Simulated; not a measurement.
## Structures of NiHg: which is lowest?

Plane-wave DFT with scalar-relativistic PAW potentials, cutoff 420 eV, Γ-centred meshes chosen by cell and gap, Gaussian smearing with energies taken to zero width. Every cell was relaxed (cell and atoms) in a run of its own, within the symmetry of its start. Functional: PBE.

Relaxed structures (starts from databases or built by putting these elements on another compound's sites):
A. P4/mmm, 2 atoms in the computed cell, a = 3.156 Å, c = 3.136 Å; sites (symmetry × multiplicity) Hg 4/mmm × 1, Ni 4/mmm × 1; start: built
B. R-3m, 2 atoms in the computed cell, a = 3.077 Å, c = 12.062 Å; sites (symmetry × multiplicity) Ni -3m × 3, Hg -3m × 3; start: built

Problem. Rank them by energy. Could pressure change the order?

Solution.
| structure | group | E − E(lowest) (meV/atom) | V (Å³/atom) | gap on mesh (eV) |
| --- | --- | --- | --- | --- |
| A | P4/mmm | 0.0 | 15.62 | 0.00 |
| B | R-3m | 105 | 16.48 | 0.00 |

A is lowest, 105 meV/atom under B. The lowest is also the densest of these, so pressure wouldn't bring one of the others in at first order. Other structures may lie lower than all of these, and vibrations aren't counted.

Spin-orbit coupling is left out, which matters for the bands of heavy elements. Spin polarisation was left out, and a magnetic state may lie lower.

Time and hardware: of two timed runs behind this (PBE cell relaxation; inputs of 2 atoms), the shorter took 73 s of wall time and the longer 4.2 min, on one thread of Arm Neoverse V1 (where recorded). Launch command of the longer: `dft run input.yaml --threads 1 --pin off --max-ram 2560MiB --backend cpu --events-out ev --progress --plain --runs-dir out`. Some hosts were shared with other jobs. The program was a development build.
